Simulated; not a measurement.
## EuBrO, one cell by several methods

```xyz
6
Lattice="3.9240 0.0000 0.0000 0.0000 3.9240 0.0000 0.0000 0.0000 8.0150" Properties=species:S:1:pos:R:3 pbc="T T T"
Eu    0.0000    1.9620    1.1622
Eu    1.9620    0.0000    6.8528
Br    0.0000    1.9620    5.2899
Br    1.9620    0.0000    2.7251
O     0.0000    0.0000    0.0000
O     1.9620    1.9620    0.0000
```

Atoms are numbered in the order listed.

The cell is COD entry 1542171, as deposited and not checked against the literature; nothing was relaxed.

Semilocal functionals without a Hubbard term describe localised f shells poorly; where the shell is localised, the real material differs.

Other magnetic orders may lie lower; this is the state that the run reached.

No spin–orbit coupling, which matters for the heavy atoms here.

All numbers are computed: DFT, PBE, PAW with the program's default frozen-core files, scalar-relativistic; DFT, PBE, all-electron PAW with datasets made for the crystal, scalar-relativistic; DFT, PBE, all-electron LAPW, scalar-relativistic.

For PAW: a Γ-centred 8×8×4 k mesh, Fermi–Dirac smearing of 0.08 eV, cutoff 420 eV, spin-polarised from start moments Eu1 7, Eu2 7 μB. The crystal-made all-electron datasets (AE datasets) take a cutoff of 340 eV at this cell. LAPW targets a basis error of 0.5 meV/atom. The runs share mesh, smearing and spin set-up. Plane-wave (PAW) pressures include the program's estimate of the Pulay term.

Stress and pressure are positive in compression.

Levels count from the Fermi level.

```
                              quantity     PAW  AE datasets    LAPW
                        pressure (GPa)    3.23         3.29    3.29
                       stress xx (GPa)    3.07         3.14    3.14
                       stress zz (GPa)    3.54         3.59    3.59
                force on Eu1, z (eV/Å)   0.356        0.372   0.372
                force on Br3, z (eV/Å)  -0.156       -0.157  -0.156
               moment of the cell (μB)  12.000       12.000  12.000
highest filled spin-up level at Z (eV)  -0.152       -0.156  -0.156
  lowest empty spin-up level at Z (eV)   0.091        0.094   0.094
highest filled spin-up level at Γ (eV)  -0.280       -0.286  -0.286
  lowest empty spin-up level at Γ (eV)   0.047        0.048   0.048
highest filled spin-up level at M (eV)  -0.022       -0.025  -0.025
  lowest empty spin-up level at M (eV)   0.181        0.188   0.188
```

PAW's pressure differs from the LAPW value by -0.06 GPa.

Timing: 3 timed runs behind this (inputs of 6 atoms) needed 3.2 to 10 min of wall time each, on 2 threads (processor not recorded). The program was a development build.
